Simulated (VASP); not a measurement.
A run of VASP 6.6.1 is set up as follows.

INCAR

```
PREC     = Accurate       # precision mode
ENCUT    = 600            # plane-wave cutoff, eV
EDIFF    = 1E-7           # SCF threshold, eV
ISMEAR   = -1             # smearing method
SIGMA    = 0.05           # smearing width, eV
LREAL    = False          # projectors in reciprocal space
LASPH    = True           # aspherical terms in the spheres
NELM     = 80             # most SCF steps
ALGO     = Fast           # electronic algorithm
ISIF     = 3              # what is computed and relaxed
LWAVE    = False          # write WAVECAR
LCHARG   = False          # write CHGCAR
GGA      = B5             # functional
ALDAX    = 1.0          
AGGAX    = 1.0          
AGGAC    = 1.0          
ALDAC    = 0.0          
IVDW     = 12             # dispersion correction
VDW_S6   = 1.0          
VDW_S8   = 2.6996       
VDW_A1   = 0.4298       
VDW_A2   = 4.2359       
IBRION   = 2              # ionic algorithm
NSW      = 40             # ionic steps
EDIFFG   = -0.01          # ionic threshold
```

KPOINTS

```
regular mesh
0
Gamma
  7 7 4
```

Contents of POSCAR:

```
Mg3Sb2
1.0
    4.5820000000      0.0000000000      0.0000000000
   -2.2910000000      3.9681284001      0.0000000000
    0.0000000000      0.0000000000      7.2440000000
Sb Mg
2 3
Direct
    0.6666666667      0.3333333333      0.7650000000
    0.3333333333      0.6666666667      0.2350000000
    0.0000000000      0.0000000000      0.0000000000
    0.6666666667      0.3333333333      0.3700000000
    0.3333333333      0.6666666667      0.6300000000
```

Potentials or basis: VASP PAW PBE potentials, release 64 (Sb, Mg).

The run is started by

```bash
$ cat potpaw_PBE.64/Sb/POTCAR potpaw_PBE.64/Mg/POTCAR > POTCAR
$ mpirun -np 1 vasp_std > vasp.out
```

Question: What does it give for the dispersion energy per atom?

Answer: -0.859 eV.

Question: Estimate the space group after relaxing (to 0.05 Å).

Answer: P-3m1 (No. 164).

Forces in eV/Å, atoms in the order of the input:
```
Sb   0.000  0.000 -0.001
Sb   0.000  0.000  0.001
Mg   0.000  0.000  0.000
Mg   0.000  0.000  0.006
Mg   0.000  0.000 -0.006
```

Caveat: the PAW data sets were made with another functional, which shifts forces and pressure a little.

The BLYP+D3(BJ) cell relaxation behind this (5 atoms in its input) took 5.7 min (wall time) on one MPI rank of Intel Xeon 6975P-C (Granite Rapids). The host was shared, so the time is rough.
